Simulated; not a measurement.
## GeAs: frozen-core PAW against all-electron methods

```xyz
2
Lattice="-1.8419 1.8419 2.8915 1.8419 -1.8419 2.8915 1.8419 1.8419 -2.8915" Properties=species:S:1:pos:R:3 pbc="T T T"
Ge    0.0000    0.0000    0.0000
As    0.0000    0.0000    2.3942
```

Atom numbers follow the list: Ge1, As2.

The cell comes from COD entry 1528444, which wasn't checked; take it as a given geometry. The listed cell was then made from it by scaling, straining or moving an atom.

Methods: DFT, PBE, PAW with the program's default frozen-core files, scalar-relativistic; DFT, PBE, all-electron LAPW, scalar-relativistic.

For PAW: a Γ-centred 14×14×14 k mesh, Fermi–Dirac smearing of 0.05 eV, cutoff 420 eV, no spin polarisation. LAPW targets a basis error of 0.5 meV/atom. The runs share mesh, smearing and spin set-up. Plane-wave (PAW) pressures include the program's estimate of the Pulay term.

Stress and pressure are positive in compression.

The change that made this cell: volume scaled by 0.975.

```json
{"quantity": "pressure (GPa)", "PAW": "5.83", "LAPW": "5.84"}
{"quantity": "stress xx (GPa)", "PAW": "3.27", "LAPW": "3.29"}
{"quantity": "stress zz (GPa)", "PAW": "10.94", "LAPW": "10.94"}
{"quantity": "force on Ge1, z (eV/Å)", "PAW": "-0.811", "LAPW": "-0.810"}
{"quantity": "force on As2, z (eV/Å)", "PAW": "0.811", "LAPW": "0.810"}
```

PAW's pressure differs from the LAPW value by about 0.01 GPa or less.

Of two timed runs behind this (inputs of 2 atoms), the shorter took 19 s of wall time and the longer 2.3 min, on one thread of Arm Neoverse V1. Launch command: `dft run input.yaml --threads 1 --pin off --max-ram 2048MiB --backend cpu --events-out ev --progress --plain --runs-dir out`. The hosts were shared with other jobs. The program was a development build.
